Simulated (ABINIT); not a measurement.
The system is AlAs.

```
As Al
1.0
     0.00000    2.83040    2.83040
     2.83040    0.00000    2.83040
     2.83040    2.83040    0.00000
As Al
1 1
Direct
  0.75000 0.75000 0.75000
  0.00000 0.00000 0.00000
```

Base run:

```yaml
Program: ABINIT 10.8.3 (patched build)
Functional: PBE
Potentials_or_basis: SG15 NC PBE v1.2
Cutoff: 816 eV
k_mesh: 6 × 6 × 6
Occupations: fixed
Spin: no spin polarisation
```

Its results: band gap on the k mesh 1.42 eV, indirect (least direct gap 2.03 eV).

Question: The run is repeated on the same cell with these changes: functional from PBE to HSE06. What comes out?

Answer: Band gap on the k mesh 2.05 eV, indirect (least direct gap 2.78 eV).

HSE06 gives the wider gap, since exact exchange removes part of the self-interaction.

Caveats: Libxc's HSE differs a little from that of other programs (some runs).

A k mesh can miss the band edges.

Wall times with 2 atoms in the input: PBE single point, 3.6 s; HSE06 single point, 33 min. They ran on 8 MPI ranks of Intel Xeon 6975P-C (Granite Rapids). This isn't a like-for-like benchmark. The hosts were shared with other jobs.
